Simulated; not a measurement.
# LaBi under changes of volume

One of the cells (35.368 Å³/atom); the others are scaled copies at fixed shape and fractional positions:

```
Bi La
1.0
     0.00000    3.28250    3.28250
     3.28250    0.00000    3.28250
     3.28250    3.28250    0.00000
Bi La
1 1
Direct
  0.50000 0.50000 0.50000
  0.00000 0.00000 0.00000
```

```yaml
Program: an electronic-structure code
Functional: PBE
Potentials_or_basis: built-in PAW
Cutoff: "420 eV (not typed: the program's choice for these potentials)"
k_mesh: 7 × 7 × 7
Occupations: fermi-dirac, width 0.05 eV
Spin: spin-orbit coupling, no magnetisation
```

```tsv
volume (Å³/atom)	energy over the lowest point (meV/atom)	pressure (GPa)
33.246	56.58	5.7
33.954	34.51	4.3
34.661	18.40	3.0
35.368	?	?
36.076	1.66	0.8
36.783	0.00	-0.1
37.490	2.25	-0.9
```

Problem. What does the run at 35.368 Å³/atom give?

Solution. Energy over the lowest point 7.64 meV/atom; pressure 1.9 GPa.

Worked out: A Birch-Murnaghan fit of order 3 (a polynomial in V^(-2/3)) to the other rows has its minimum at 36.72 Å³/atom with B0 = V·E''(V) = 46 GPa and B' = 4.4. It gives 7.63 meV/atom at 35.368 Å³/atom, against the run's 7.64, and -dE/dV = 1.9 GPa, against 1.9.

Energies are extrapolated to zero smearing.

Time and hardware: 7 timed runs behind this (PBE single point with spin-orbit coupling; inputs of 2 atoms) took 3.6 to 6.2 s of wall time each (median 5 s), on 2 threads of AMD EPYC 7B13 (Zen 3). The hosts were shared with other jobs. The program was a development build.
